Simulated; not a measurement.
ScF3 (Pm-3m): the band gap by level of theory

All numbers come from an electronic-structure code. (Simulation; spin polarisation is off.)

The cell is ScF3 (started from an entry of an open crystallographic database); cell and atoms were relaxed with r2SCAN. The symmetry is Pm-3m (No. 221, cubic); conventional cell a = 4.030 Å, 16.36 Å³ an atom. Sc has 6 F at 2.01 Å; F has 2 Sc at 2.01 Å.

```cif
data_structure
_symmetry_space_group_name_H-M 'Pm-3m'
_symmetry_Int_Tables_number 221
_cell_length_a 4.0297
_cell_length_b 4.0297
_cell_length_c 4.0297
_cell_angle_alpha 90.000
_cell_angle_beta 90.000
_cell_angle_gamma 90.000
_cell_volume 65.44
loop_
_atom_site_label
_atom_site_type_symbol
_atom_site_symmetry_multiplicity
_atom_site_Wyckoff_symbol
_atom_site_fract_x
_atom_site_fract_y
_atom_site_fract_z
_atom_site_occupancy
Sc1 Sc 1 a 0.00000 0.00000 0.00000 1
F1 F 3 d 0.00000 0.00000 0.50000 1
```

On this one geometry the levels give:
```tsv
level	k mesh	gap (eV)	kind	edges	least direct gap (eV)	rough cost
LDA	6×6×6	6.15	indirect	R → Γ	6.68	2.7 core-seconds
PBE	6×6×6	6.28	indirect	R → Γ	6.80	4 core-seconds
r2SCAN	6×6×6	6.98	indirect	R → Γ	7.50	6 core-seconds
HSE06	4×4×4	8.80	indirect	R → Γ	9.31	70 core-seconds
DDH-PBE0	4×4×4	12.36	indirect	R → Γ	12.85	2.1 core-minutes
PBE0	4×4×4	9.59	indirect	R → Γ	10.10	60 core-seconds
r2SCAN0	4×4×4	10.12	indirect	R → Γ	10.63	120 core-seconds
Hartree-Fock	4×4×4	19.00	indirect	R → Γ	19.49	100 core-seconds
G0W0@PBE (484 empty bands, 220 eV, 4×4×4)	4×4×4	10.91	–	R → Γ (mesh)	–	13 core-minutes
```
PBE: smearing of 0.02 eV; the others have fixed occupations.
Wave cutoffs: 420 eV, 500 eV (r2SCAN, r2SCAN0).
The G0W0 gap is PBE's gap over the path plus the quasiparticle shift read on the mesh. No extrapolation in bands, cutoff or mesh was made for G0W0.
Costs come from shared machines and give only the order; PBE's includes the band path.

HSE06 gives an indirect gap of 8.80 eV, from R to Γ; the least direct gap is 9.31 eV at Γ.

r2SCAN covers 28 % of the step from PBE to HSE06, while HSE06 needs about 11 times r2SCAN's cost (on a coarser mesh). Among these functionals the gap stays indirect.

On the PBEsol cell (a = 4.021 Å), with PBEsol: All optical modes at Γ are real, from 130 to 447 cm⁻¹ without the longitudinal term; this says nothing of other wave vectors. With the long-range field the highest mode reaches 661 cm⁻¹. ε∞: 2.25 in all directions. With the ions relaxed, ε⁰ is 8.3 in all directions. Born charges, averaged over directions: Sc +3.98, F -1.33 e.

The meshes of the hybrids are coarse, so their gaps aren't converged to the digits shown.
